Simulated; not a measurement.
**BAs with Zn replacing B: field gradients at two levels of theory**

Cell: a supercell of BAs (zinc blende type, F-43m) built from an entry of the Crystallography Open Database (COD), with the ions relaxed around the defect (PBE).

```cif
data_ZnB26As27
_symmetry_space_group_name_H-M 'F-43m'
_symmetry_Int_Tables_number 216
_cell_length_a 14.3310
_cell_length_b 14.3310
_cell_length_c 14.3310
_cell_angle_alpha 90.000
_cell_angle_beta 90.000
_cell_angle_gamma 90.000
loop_
_atom_site_label
_atom_site_type_symbol
_atom_site_symmetry_multiplicity
_atom_site_Wyckoff_symbol
_atom_site_fract_x
_atom_site_fract_y
_atom_site_fract_z
Zn Zn 4 a 0.0000 0.0000 0.0000
B2 B 48 h 0.1682 0.9989 0.1682
B5 B 16 e 0.3333 0.8333 0.1667
B9 B 16 e 0.6664 0.6664 0.3336
B15 B 24 f 0.5000 0.6668 0.5000
As28 As 16 e 0.0903 0.9097 0.0903
As29 As 24 g 0.2500 0.9176 0.2500
As33 As 48 h 0.5831 0.7505 0.4169
As41 As 16 e 0.4167 0.5833 0.4167
As54 As 4 c 0.7500 0.2500 0.7500
```

One atom of each set is listed; the run and its k-mesh use a cell of 54 atoms with edges of 10.13, 10.13, 10.13 Å.

First run. Computed with an electronic-structure code: DFT, PBE, plane waves and PAW, scalar-relativistic, 420 eV cutoff, Γ-centred 2×2×2 k-points, Fermi–Dirac smearing 0.01 eV, cell charge -1.

| site | V_zz (10²¹ V/m²) | η |
| --- | --- | --- |
| Zn | 0.00 | – |
| B2 | -0.32 | 0.59 |
| B5 | 0.029 | 0.00 |
| B9 | 0.040 | 0.00 |
| B15 | -0.034 | 0.76 |
| As28 | -15.86 | 0.00 |
| As29 | -3.25 | 0.98 |
| As33 | 0.52 | 0.37 |
| As41 | -0.28 | 0.00 |

Second run. The same atoms and settings, except that the functional is r2SCAN and the cutoff is 500 eV.

Problem. Given the first result, estimate the second.

Solution. 

```csv
site,V_zz,η,change of V_zz
Zn,0.00,–,0.00
B2,-0.32,0.62,0.00
B5,0.029,0.00,0.00
B9,0.042,0.00,0.00
B15,-0.037,0.71,0.00
As28,-16.66,0.00,-0.80
As29,-3.26,0.98,-0.01
As33,0.55,0.41,+0.03
As41,-0.28,0.00,0.00
```

The largest change of V_zz is on As28, from -15.86 to -16.66. In per cent, |V_zz| changes by 0 to +7 on As (all sites that start above 0.5). Other sites without a gradient aren't listed.

The defect repeats with the cell of 54 atoms, so it feels its images: sites between two images don't show the values beside a lone defect, and zeros or small values of η there can come from the images' arrangement. The relaxation keeps the site symmetry -43m of the start, so the impurity can't leave its site; a start off the site could end lower. A uniform background compensates the cell's charge.
For the first run: With a gap of 0.9 eV on this mesh, small gradients can still move by 0.1 × 10²¹ V/m² or more as the k-mesh gets denser. The cell keeps the host's lattice, where the PBE pressure is 5 GPa (in a charged cell this depends on the convention for the mean potential).

Timing: of two timed runs behind this (inputs of 54 atoms), the shorter took 51 s of wall time and the longer 67 s, on 4 threads of Arm Neoverse V1. Launch command: `dft run input.yaml --threads 4 --pin off --max-ram 8192MiB --backend cpu --events-out ev --progress --plain --runs-dir out`. The machines were shared, and the program was a development build.
